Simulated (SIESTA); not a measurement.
The system is TiRh.

```xyz
2
Lattice="2.9880 0.0000 0.0000 0.0000 2.9880 0.0000 0.0000 0.0000 3.3500" Properties=species:S:1:pos:R:3 pbc="T T T"
Rh    0.0000    0.0000    0.0000
Ti    1.4940    1.4940    1.6750
```

- Program: SIESTA 5.4.2
- Task: single point
- Functional: PBEsol
- Potentials or basis: PseudoDojo 0.4 standard (PBEsol files)
- Basis: DZP (energy shift 0.003 Ry; two zetas on semicore shells)
- Grid cutoff: 800 Ry
- Energy shift: 0.003 Ry
- k mesh: 9 × 9 × 8
- Occupations: fermi-dirac, width 0.05 eV
- Spin: no spin polarisation

On this cell: pressure -5.8 GPa; largest force under 0.003 eV/Å; band gap on the k mesh none (metal or under the smearing width).

The same run follows on a disturbed copy (atoms moved at random, drawn with an rms of 0.05 Å):

```
Rh Ti
1.0
     2.98800    0.00000    0.00000
     0.00000    2.98800    0.00000
     0.00000    0.00000    3.35000
Rh Ti
1 1
Cartesian
  -0.0199 0.0004 0.0289
  1.4587 1.4967 1.7051
```

What does the disturbed cell give?

The energy (extrapolated to zero smearing) moves by +0.3 meV/atom; pressure -5.9 GPa; largest force 0.070 eV/Å; band gap on the k mesh none (metal or under the smearing width).

Forces in eV/Å, atoms in the order of the input:
```
Rh  -0.069  0.010  0.006
Ti   0.066 -0.010 -0.005
```

Stress tensor (GPa, compression positive):
```
-6.74  0.00  0.00
 0.00 -6.63  0.00
 0.00  0.00 -4.19
```

Caveats: the basis of atomic orbitals isn't converged, which shifts pressures, moduli and gaps.

Cost: of two timed runs behind this (PBEsol single point; inputs of 2 atoms), the shorter took 91 s of wall time and the longer 92 s, on one thread of Intel Xeon Platinum 8488C (Sapphire Rapids). Launch command of the longer: `siesta < TiRh.fdf > TiRh.out 2>&1`. The hosts were shared with other jobs, which can slow a run.
